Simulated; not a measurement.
ZrO2:

```
Zr O
1.0
     5.26000    0.00000    0.00000
     0.00000    5.06800    0.00000
     0.00000    0.00000    5.07700
Zr O
4 8
Cartesian
  2.7878 3.7148 1.2692
  2.4722 1.3532 3.8077
  0.1578 1.3532 1.2692
  5.1022 3.7148 3.8077
  3.8345 2.3465 2.5385
  1.4255 2.7215 0.0000
  1.2045 2.7215 2.5385
  4.0555 2.3465 0.0000
  4.5289 4.7234 2.0003
  0.7311 0.3446 4.5388
  1.8989 0.3446 2.0003
  3.3611 4.7234 4.5388
```

Measurements of this composition are mostly on another form, of space group No. 14.

* Program: an electronic-structure code
* Task: relaxation of cell and atoms
* Functional: PBE
* Potentials or basis: built-in PAW
* Cutoff: 420 eV (not typed: the program's choice for these potentials)
* k mesh: 4 × 4 × 4
* Occupations: fermi-dirac, width 0.05 eV
* Spin: no spin polarisation

At the start: volume 11.28 Å³/atom.

Problem. How do energy, volume and symmetry change on relaxing?

Solution. It ends after 9 steps and the volume is 11.60 Å³/atom (+2.8 %); space group Pca2_1 (No. 29, to 0.05 Å).

Step by step:
| step | energy change (eV) | largest force (eV/Å) | volume (Å³) |
| --- | --- | --- | --- |
| 1 | 0.0000 | 0.2358 | 135.34 |
| 2 | -0.0552 | 0.0957 | 139.59 |
| 3 | -0.0634 | 0.0927 | 138.97 |
| 4 | -0.0629 | 0.0832 | 139.13 |
| 5 | -0.0670 | 0.0342 | 138.79 |
| 6 | -0.0667 | 0.0112 | 139.00 |
| 7 | -0.0851 | 0.0107 | 139.00 |
| 8 | -0.0845 | 0.0072 | 139.18 |
| 9 | -0.0853 | 0.0072 | 139.18 |

Final structure:
```
Zr O
1.0
     5.32372    0.00000    0.00000
     0.00000    5.09809    0.00000
     0.00000    0.00000    5.12795
Zr O
4 8
Direct
  0.53060 0.73420 0.25009
  0.46940 0.26580 0.75009
  0.03060 0.26580 0.25009
  0.96940 0.73420 0.75009
  0.72600 0.46540 0.49852
  0.27400 0.53460 0.99852
  0.22600 0.53460 0.49852
  0.77400 0.46540 0.99852
  0.86444 0.93497 0.39539
  0.13556 0.06503 0.89539
  0.36444 0.06503 0.39539
  0.63556 0.93497 0.89539
```

Caveat: the plane-wave basis is chosen anew once the cell has moved, so the energies of steps on either side of that aren't comparable; the pressure holds a Pulay correction of +0.7 GPa for the finite cutoff.

Run time: a run of the PBE cell relaxation behind this (12 atoms in its input) took 47 s of wall time on 4 threads of Arm Neoverse V2, with a peak memory of 0.56 GiB. Command: `dft run input.yaml --threads 4 --pin off --max-ram 11264MiB --backend cpu --events-out ev --progress --plain --runs-dir out`. The host was shared, so the time is rough. The program was a development build.
